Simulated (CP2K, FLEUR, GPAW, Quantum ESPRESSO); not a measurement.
## Ta3W2: programs and potentials compared

```xyz
5
Lattice="2.8156 0.0000 0.0000 -0.9650 2.6451 0.0000 0.0000 0.0000 24.0428" Properties=species:S:1:pos:R:3 pbc="T T T"
Ta    0.0000    0.0000    7.5000
W     0.9253    1.3226    9.7607
Ta    0.0000    0.0000   12.0214
W     0.9253    1.3226   14.2821
Ta    0.0000    0.0000   16.5428
```

Alike in all runs: functional PBE; k mesh 10 × 10 × 1; occupations fermi-dirac, width 0.05 eV; no spin polarisation; no spin-orbit coupling.

```tsv
program and potentials	plane-wave cutoff (eV)	notes	band gap (eV)	largest force (eV/Å)
GPAW, GPAW PAW data sets (gpaw-data 1.2.1)	450	-	no gap	0.410
Quantum ESPRESSO, PseudoDojo 0.4.1 SR PBE standard	1007	-	no gap	0.404
CP2K, POTENTIAL_UZH Ta GTH-PBE-q13, W GTH-PBE-q14; TZVP-MOLOPT-PBE-GTH basis	-	atomic basis	no gap	0.405
FLEUR, all-electron, FLAPW	-	-	no gap	0.405
```

Force on atom 2 (W), eV/Å:

```
                                                      program and potentials      x      y       z
                                  GPAW, GPAW PAW data sets (gpaw-data 1.2.1)  0.000  0.000  -0.410
                          Quantum ESPRESSO, PseudoDojo 0.4.1 SR PBE standard  0.000  0.000  -0.404
CP2K, POTENTIAL_UZH Ta GTH-PBE-q13, W GTH-PBE-q14; TZVP-MOLOPT-PBE-GTH basis  0.000  0.000  -0.405
                                                  FLEUR, all-electron, FLAPW  0.000  0.000  -0.405
```

None finds a gap. Rows in atomic bases carry the error of their basis and grid, which can be large.

The functional is the same throughout but for its coding, so the spread measures potentials, basis and numerics; runs on potential files found faulty are left out.

Wall times: Quantum ESPRESSO, 17 min on one thread (Arm Neoverse). Time covers all that its run computed. The hosts were shared with other jobs, which can slow a run. Quantum ESPRESSO was version 7.5.
